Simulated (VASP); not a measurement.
KNbO3: relaxation of cell and atoms with PW91

KNbO3:

```
Nb K O
1.0
     4.02918    0.00000    0.00000
     0.00000    4.02918    0.00000
     0.00000    0.00000    4.02918
Nb K O
1 1 3
Direct
  0.50000 0.50000 0.50000
  0.00000 0.00000 0.00000
  0.50000 0.50000 0.00000
  0.50000 0.00000 0.50000
  0.00000 0.50000 0.50000
```

Measurements of this composition are mostly on another form, of space group No. 38.

* Program: VASP 6.6.1
* Task: relaxation of cell and atoms
* Functional: PW91
* Potentials or basis: VASP PAW PBE potentials, release 64 (Nb_sv, K_sv, O)
* Cutoff: 600 eV
* k mesh: 5 × 5 × 5
* Occupations: fermi-dirac, width 0.05 eV
* Spin: no spin polarisation
* Further INCAR settings: ALGO = Normal; EDIFF = 1e-07; IBRION = 2; EDIFFG = -0.005; NSW = 40; ISIF = 3

```yaml
Relaxed_volume: 13.03 Å³/atom
Relaxed_cell: a = 4.023 Å, b = 4.023 Å, c = 4.023 Å, α = 90.00°, β = 90.00°, γ = 90.00°
Space_group_after_relaxing_to_0.05_Å: Pm-3m (No. 221)
Energy_gained_by_relaxing: 0.1 meV/atom
Ionic_steps: 3
Pressure_after_relaxing: 0.0 GPa
Band_gap_on_the_k_mesh: 1.62 eV, indirect (least direct gap 2.17 eV)
```

The path:
| step | energy change (eV) | largest force (eV/Å) | pressure (GPa) | volume (Å³) |
| --- | --- | --- | --- | --- |
| 1 | 0.0000 | 0.0000 | -0.75 | 65.41 |
| 2 | 0.0001 | 0.0000 | 0.82 | 64.84 |
| 3 | -0.0006 | 0.0000 | 0.00 | 65.13 |

Final structure:
```cif
data_structure
_symmetry_space_group_name_H-M 'P 1'
_symmetry_Int_Tables_number 1
_cell_length_a 4.0235
_cell_length_b 4.0235
_cell_length_c 4.0235
_cell_angle_alpha 90.000
_cell_angle_beta 90.000
_cell_angle_gamma 90.000
_cell_volume 65.13
loop_
_atom_site_label
_atom_site_type_symbol
_atom_site_fract_x
_atom_site_fract_y
_atom_site_fract_z
_atom_site_occupancy
Nb1 Nb 0.50000 0.50000 0.50000 1
K1 K 0.00000 0.00000 0.00000 1
O1 O 0.50000 0.50000 0.00000 1
O2 O 0.50000 0.00000 0.50000 1
O3 O 0.00000 0.50000 0.50000 1
```

Levels at points of the mesh, in eV from the valence-band top:
```csv
k point,band 18,band 19,band 20,band 21,band 22,band 23
"(0.00, 0.00, 0.00)",-0.55,-0.55,-0.55,1.62,1.62,1.62
```

Run time: 34 s on 1 thread of Intel(R) Xeon(R) Platinum 8488C (Sapphire Rapids), on a shared host, peak memory 0.19 GiB.

Caveat: the PAW data sets were made with another functional, which shifts forces and pressure a little; an odd mesh through Γ misses points on the zone boundary, where band edges often lie.
